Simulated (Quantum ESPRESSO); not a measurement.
# Mg2Ge (Fm-3m) in Quantum ESPRESSO: a series of runs, part 2 of 2

Quantum ESPRESSO 7.5. The steps go on from the part before.

## (3) Wannier functions, PBEsol

Input file pw.in:

```
&CONTROL
  calculation = 'scf'
  prefix = 'pwscf'
  outdir = './tmp'
  pseudo_dir = './pseudo'
  tprnfor = .true.
  tstress = .true.
  disk_io = 'low'
/
&SYSTEM
  ibrav = 0
  nat = 3
  ntyp = 2
  ecutwfc = 45
  ecutrho = 360
  nbnd = 25
  occupations = 'smearing'
  smearing = 'fd'
  degauss = 0.00367493
/
&ELECTRONS
  conv_thr = 6d-10
  electron_maxstep = 120
  mixing_beta = 0.5
/
ATOMIC_SPECIES
Ge    72.6300 ge_pbesol_v1.4.uspp.F.UPF
Mg    24.3050 mg_pbesol_v1.4.uspp.F.UPF
CELL_PARAMETERS angstrom
   0.0000000000    3.1890000000    3.1890000000
   3.1890000000    0.0000000000    3.1890000000
   3.1890000000    3.1890000000    0.0000000000
ATOMIC_POSITIONS crystal
Ge     0.0000000000    0.0000000000    0.0000000000
Mg     0.7500000000    0.7500000000    0.7500000000
Mg     0.2500000000    0.2500000000    0.2500000000
K_POINTS automatic
7 7 7 0 0 0
```

Input file nscf.in:

```
&CONTROL
  calculation = 'nscf'
  prefix = 'pwscf'
  outdir = './tmp'
  pseudo_dir = './pseudo'
  disk_io = 'low'
/
&SYSTEM
  ibrav = 0
  nat = 3
  ntyp = 2
  ecutwfc = 45
  ecutrho = 360
  nbnd = 34
  occupations = 'smearing'
  smearing = 'fd'
  degauss = 0.00367493
  nosym = .true.
  noinv = .true.
/
&ELECTRONS
  conv_thr = 1d-09
  electron_maxstep = 120
  mixing_beta = 0.5
  diago_full_acc = .true.
/
ATOMIC_SPECIES
Ge    72.6300 ge_pbesol_v1.4.uspp.F.UPF
Mg    24.3050 mg_pbesol_v1.4.uspp.F.UPF
CELL_PARAMETERS angstrom
   0.0000000000    3.1890000000    3.1890000000
   3.1890000000    0.0000000000    3.1890000000
   3.1890000000    3.1890000000    0.0000000000
ATOMIC_POSITIONS crystal
Ge     0.0000000000    0.0000000000    0.0000000000
Mg     0.7500000000    0.7500000000    0.7500000000
Mg     0.2500000000    0.2500000000    0.2500000000
K_POINTS crystal
64
  0.00000000   0.00000000   0.00000000 1.56250000e-02
  0.00000000   0.00000000   0.25000000 1.56250000e-02
  0.00000000   0.00000000   0.50000000 1.56250000e-02
  0.00000000   0.00000000   0.75000000 1.56250000e-02
  0.00000000   0.25000000   0.00000000 1.56250000e-02
  0.00000000   0.25000000   0.25000000 1.56250000e-02
[... 56 lines left out ...]
  0.75000000   0.75000000   0.50000000 1.56250000e-02
  0.75000000   0.75000000   0.75000000 1.56250000e-02
```

Input file pw2wan.in:

```
&INPUTPP
  prefix = 'pwscf'
  outdir = './tmp'
  seedname = 'w'
  write_mmn = .true.
  write_amn = .true.
/
```

Input file bands.in:

```
&CONTROL
  calculation = 'bands'
  prefix = 'pwscf'
  outdir = './tmp'
  pseudo_dir = './pseudo'
  disk_io = 'low'
/
&SYSTEM
  ibrav = 0
  nat = 3
  ntyp = 2
  ecutwfc = 45
  ecutrho = 360
  nbnd = 34
  occupations = 'smearing'
  smearing = 'fd'
  degauss = 0.00367493
/
&ELECTRONS
  conv_thr = 1d-08
  electron_maxstep = 120
  mixing_beta = 0.5
  diago_full_acc = .true.
/
ATOMIC_SPECIES
Ge    72.6300 ge_pbesol_v1.4.uspp.F.UPF
Mg    24.3050 mg_pbesol_v1.4.uspp.F.UPF
CELL_PARAMETERS angstrom
   0.0000000000    3.1890000000    3.1890000000
   3.1890000000    0.0000000000    3.1890000000
   3.1890000000    3.1890000000    0.0000000000
ATOMIC_POSITIONS crystal
Ge     0.0000000000    0.0000000000    0.0000000000
Mg     0.7500000000    0.7500000000    0.7500000000
Mg     0.2500000000    0.2500000000    0.2500000000
K_POINTS crystal
77
  0.00000000   0.00000000   0.00000000 1
  0.04166700   0.00000000   0.04166700 1
  0.08333300   0.00000000   0.08333300 1
  0.12500000   0.00000000   0.12500000 1
  0.16666700   0.00000000   0.16666700 1
  0.20833300   0.00000000   0.20833300 1
[... 69 lines left out ...]
  0.53125000   0.06250000   0.53125000 1
  0.50000000   0.00000000   0.50000000 1
```

Input file w.win:

```
num_wann = 12
num_bands = 21
guiding_centres = true
dis_froz_max = 7.86
dis_num_iter = 600
dis_mix_ratio = 0.5
dis_conv_tol = 1.0d-9
num_iter = 400
conv_tol = 1.0d-9
conv_window = 4
num_print_cycles = 40
fermi_energy = 6.7451
bands_plot = true
write_hr = true
mp_grid = 4 4 4
exclude_bands = 1-13
begin projections
Ge: s;p
Mg: s;p
end projections
begin unit_cell_cart
ang
  0.0000000000   3.1890000000   3.1890000000
  3.1890000000   0.0000000000   3.1890000000
  3.1890000000   3.1890000000   0.0000000000
end unit_cell_cart
begin atoms_frac
Ge   0.0000000000   0.0000000000   0.0000000000
Mg   0.7500000000   0.7500000000   0.7500000000
Mg   0.2500000000   0.2500000000   0.2500000000
end atoms_frac
begin kpoint_path
G   0.0000000000   0.0000000000   0.0000000000  X   0.5000000000   0.0000000000   0.5000000000
X   0.5000000000   0.0000000000   0.5000000000  W   0.5000000000   0.2500000000   0.7500000000
W   0.5000000000   0.2500000000   0.7500000000  K   0.3750000000   0.3750000000   0.7500000000
K   0.3750000000   0.3750000000   0.7500000000  G   0.0000000000   0.0000000000   0.0000000000
G   0.0000000000   0.0000000000   0.0000000000  L   0.5000000000   0.5000000000   0.5000000000
L   0.5000000000   0.5000000000   0.5000000000  U   0.6250000000   0.2500000000   0.6250000000
U   0.6250000000   0.2500000000   0.6250000000  W   0.5000000000   0.2500000000   0.7500000000
W   0.5000000000   0.2500000000   0.7500000000  L   0.5000000000   0.5000000000   0.5000000000
L   0.5000000000   0.5000000000   0.5000000000  K   0.3750000000   0.3750000000   0.7500000000
U   0.6250000000   0.2500000000   0.6250000000  X   0.5000000000   0.0000000000   0.5000000000
end kpoint_path
bands_num_points = 12
begin kpoints
  0.00000000   0.00000000   0.00000000
  0.00000000   0.00000000   0.25000000
  0.00000000   0.00000000   0.50000000
  0.00000000   0.00000000   0.75000000
  0.00000000   0.25000000   0.00000000
  0.00000000   0.25000000   0.25000000
[... 56 lines left out ...]
  0.75000000   0.75000000   0.50000000
  0.75000000   0.75000000   0.75000000
end kpoints
```

Potentials or basis: GBRV 1.5 PBEsol.

On the command line:

```console
$ OMP_NUM_THREADS=1 pw.x -in pw.in > pw.out
$ OMP_NUM_THREADS=1 pw.x -in nscf.in > nscf.out
$ wannier90.x -pp w
$ OMP_NUM_THREADS=1 pw2wannier90.x -in pw2wan.in > pw2wan.out
$ wannier90.x w
$ OMP_NUM_THREADS=1 pw.x -in bands.in > bands.out
```

pw.out:

```text
This program is part of the open-source Quantum ESPRESSO suite
     for quantum simulation of materials; please cite
[... 9 lines left out ...]
     --------------------
     sticks:   dense  smooth     PW     G-vecs:    dense   smooth      PW
     Sum        1801     913    265                50629    17933    2891

     Using Slab Decomposition

     bravais-lattice index     =            0
     lattice parameter (alat)  =       8.5225  a.u.
     unit-cell volume          =     437.7137 (a.u.)^3
     number of atoms/cell      =            3
     number of atomic types    =            2
     number of electrons       =        34.00
     number of Kohn-Sham states=           25
     kinetic-energy cutoff     =      45.0000  Ry
     charge density cutoff     =     360.0000  Ry
     scf convergence threshold =      6.0E-10
     mixing beta               =       0.5000
     number of iterations used =            8  plain     mixing
     Exchange-correlation= SLA  PW   PSX  PSC
                           (   1   4  10   8   0   0   0)

     celldm(1)=   8.522527  celldm(2)=   0.000000  celldm(3)=   0.000000
     celldm(4)=   0.000000  celldm(5)=   0.000000  celldm(6)=   0.000000

     crystal axes: (cart. coord. in units of alat)
               a(1) = (   0.000000   0.707107   0.707107 )
               a(2) = (   0.707107   0.000000   0.707107 )
               a(3) = (   0.707107   0.707107   0.000000 )

     reciprocal axes: (cart. coord. in units 2 pi/alat)
               b(1) = ( -0.707107  0.707107  0.707107 )
               b(2) = (  0.707107 -0.707107  0.707107 )
               b(3) = (  0.707107  0.707107 -0.707107 )

     PseudoPot. # 1 for Ge read from file:
     ge_pbesol_v1.4.uspp.F.UPF
     Pseudo is Ultrasoft + core correction, Zval = 14.0
     Generated by new atomic code, or converted to UPF format
     Using radial grid of  873 points,  6 beta functions with:
                l(1) =   0
                l(2) =   0
                l(3) =   1
                l(4) =   1
                l(5) =   2
                l(6) =   2
     Q(r) pseudized with  8 coefficients,  rinner =    1.400   1.400   1.400
                                                       1.400   1.400

     PseudoPot. # 2 for Mg read from file:
     mg_pbesol_v1.4.uspp.F.UPF
     Pseudo is Ultrasoft, Zval = 10.0
[... 25 lines left out ...]
     number of k points=    20  Fermi-Dirac smearing, width (Ry)=  0.0037
                       cart. coord. in units 2pi/alat
        k(    1) = (   0.0000000   0.0000000   0.0000000), wk =   0.0058309
        k(    2) = (   0.1010153   0.1010153  -0.1010153), wk =   0.0466472
        k(    3) = (   0.2020305   0.2020305  -0.2020305), wk =   0.0466472
        k(    4) = (   0.3030458   0.3030458  -0.3030458), wk =   0.0466472
        k(    5) = (   0.2020305  -0.0000000   0.0000000), wk =   0.0349854
        k(    6) = (   0.3030458   0.1010153  -0.1010153), wk =   0.1399417
[... 12 lines left out ...]
        k(   19) = (  -0.1010153  -0.5050763   0.7071068), wk =   0.1399417
        k(   20) = (   0.0000000  -0.4040610   0.6060915), wk =   0.1399417

     Dense  grid:    50629 G-vectors     FFT dimensions: (  54,  54,  54)

     Smooth grid:    17933 G-vectors     FFT dimensions: (  40,  40,  40)

     Initial potential from superposition of free atoms

     starting charge      33.3987, renormalised to      34.0000
     Starting wfcs are   19 randomized atomic wfcs +    6 random wfcs

     Self-consistent Calculation

     iteration #  1     ecut=    45.00 Ry     beta= 0.50
     Davidson diagonalization with overlap
     ethr =  1.00E-02,  avg # of iterations =  7.0

     Threshold (ethr) on eigenvalues was too large:
     Diagonalizing with lowered threshold

     Davidson diagonalization with overlap
     ethr =  7.42E-04,  avg # of iterations =  1.3

     total energy              =    -463.46062899 Ry
     estimated scf accuracy    <       0.25160283 Ry
[... 43 lines left out ...]
     iteration #  8     ecut=    45.00 Ry     beta= 0.50
     Davidson diagonalization with overlap
     ethr =  8.00E-12,  avg # of iterations =  2.0

     End of self-consistent calculation

          k = 0.0000 0.0000 0.0000 (  2229 PWs)   bands (ev):

   -69.1205 -69.1175 -36.0879 -36.0879 -36.0879 -36.0740 -36.0740 -36.0740
   -17.0438 -17.0438 -17.0438 -17.0268 -17.0268  -3.1310   6.6337   6.6337
     6.6337   7.6298   9.4579   9.4579   9.4579  12.7406  12.7406  12.8231
    13.6821
[... 101 lines left out ...]
   -69.1194 -69.1186 -36.0915 -36.0889 -36.0889 -36.0734 -36.0734 -36.0713
   -17.0449 -17.0420 -17.0418 -17.0273 -17.0258  -1.4264   2.2442   3.8372
     4.7325   7.0198   8.2100  13.6225  13.6771  14.0968  14.2519  17.2144
    17.5359

          k = 0.4041 0.2020 0.0000 (  2235 PWs)   bands (ev):

   -69.1197 -69.1183 -36.0894 -36.0858 -36.0845 -36.0780 -36.0764 -36.0729
   -17.0442 -17.0428 -17.0426 -17.0270 -17.0262  -2.1291   3.1003   4.3525
     5.4094   8.8989   9.1037   9.8691  12.0127  12.3433  15.0617  15.1902
    15.2870
[... 17 lines left out ...]
   -69.1191 -69.1189 -36.0908 -36.0896 -36.0831 -36.0792 -36.0729 -36.0718
   -17.0438 -17.0431 -17.0418 -17.0270 -17.0261  -1.4469   2.8047   2.9605
     4.3567   8.5540  10.2913  10.9186  11.1707  14.0952  14.2307  16.8546
    17.6273

     the Fermi energy is     6.7297 ev

!    total energy              =    -463.48680565 Ry
     estimated scf accuracy    <          1.5E-10 Ry
     smearing contrib. (-TS)   =      -0.00007716 Ry
     internal energy E=F+TS    =    -463.48672849 Ry

     The total energy is F=E-TS. E is the sum of the following terms:
     one-electron contribution =    -350.50594057 Ry
     hartree contribution      =     183.90994216 Ry
     xc contribution           =     -90.90853379 Ry
     ewald contribution        =    -205.98219628 Ry

     convergence has been achieved in   8 iterations

     Forces acting on atoms (cartesian axes, Ry/au):

     atom    1 type  1   force =     0.00000000    0.00000000   -0.00000000
     atom    2 type  2   force =     0.00000000    0.00000000   -0.00000000
     atom    3 type  2   force =    -0.00000000   -0.00000000    0.00000000

     Total force =     0.000000     Total SCF correction =     0.000000

     Computing stress (Cartesian axis) and pressure

          total   stress  (Ry/bohr**3)                   (kbar)     P=       -5.19
  -0.00003528   0.00000000   0.00000000           -5.19        0.00        0.00
   0.00000000  -0.00003528   0.00000000            0.00       -5.19        0.00
   0.00000000   0.00000000  -0.00003528            0.00        0.00       -5.19

=------------------------------------------------------------------------------=
   JOB DONE.
=------------------------------------------------------------------------------=
```

Results:

```yaml
Free_energy: -6306.0592 eV
Pressure: -0.5 GPa
Band_gap_on_the_k_mesh: 0.22 eV, indirect (least direct gap 1.00 eV)
Band_gap_along_the_path: 0.08 eV, indirect (least direct gap 1.00 eV)
Total_Wannier_spread: 20.08 Å² over 12 functions
RMS_miss_of_the_Wannier_bands: 0.021 eV
```

Levels at the corners of the path, in eV from the valence-band top:
```tsv
point	band 14	band 15	band 16	band 17	band 18	band 19	band 20	band 21
Γ	-9.76	0.00	0.00	0.00	1.00	2.82	2.82	2.82
X	-8.07	-4.53	-2.01	-2.01	0.08	0.56	7.88	7.88
W	-8.03	-3.68	-3.68	-2.72	2.73	3.71	3.79	3.79
K	-8.09	-4.10	-3.52	-1.68	0.68	3.12	6.02	6.07
Γ	-9.76	0.00	0.00	0.00	1.00	2.82	2.82	2.82
L	-8.53	-4.86	-0.73	-0.73	1.01	2.75	2.75	4.77
U	-8.09	-4.10	-3.52	-1.68	0.68	3.12	6.02	6.07
W	-8.03	-3.68	-3.68	-2.72	2.73	3.71	3.79	3.79
L	-8.53	-4.86	-0.73	-0.73	1.01	2.75	2.75	4.77
K	-8.09	-4.10	-3.52	-1.68	0.68	3.12	6.02	6.07
U	-8.09	-4.10	-3.52	-1.68	0.68	3.12	6.02	6.07
X	-8.07	-4.53	-2.01	-2.01	0.08	0.56	7.88	7.88
```

Wannier functions:
```
function  nearest atom  distance (Å)  spread (Å²)  on-site energy from the reference level (eV)
       1          1 Ge          0.74         1.40                                          0.12
       2          1 Ge          0.74         1.39                                          0.13
       3          1 Ge          0.74         1.39                                          0.12
       4          1 Ge          0.74         1.40                                          0.12
       5          2 Mg          1.23         1.57                                          4.43
       6          2 Mg          1.23         1.57                                          4.43
       7          2 Mg          1.23         1.56                                          4.43
       8          2 Mg          1.23         1.57                                          4.45
       9          3 Mg          0.76         2.04                                          4.51
      10          3 Mg          0.73         2.09                                          4.56
      11          3 Mg          0.75         2.06                                          4.53
      12          3 Mg          0.75         2.05                                          4.53
```

Parts of the spread (Å²): invariant 17.15, diagonal 0.005, off-diagonal 2.93, total 20.08. Against the direct bands the interpolation misses by 21 meV (root mean square) and 187 meV at most, for states up to 1 eV over the reference level.

Caveat: the mesh misses the band edges, which the band path finds closer together.
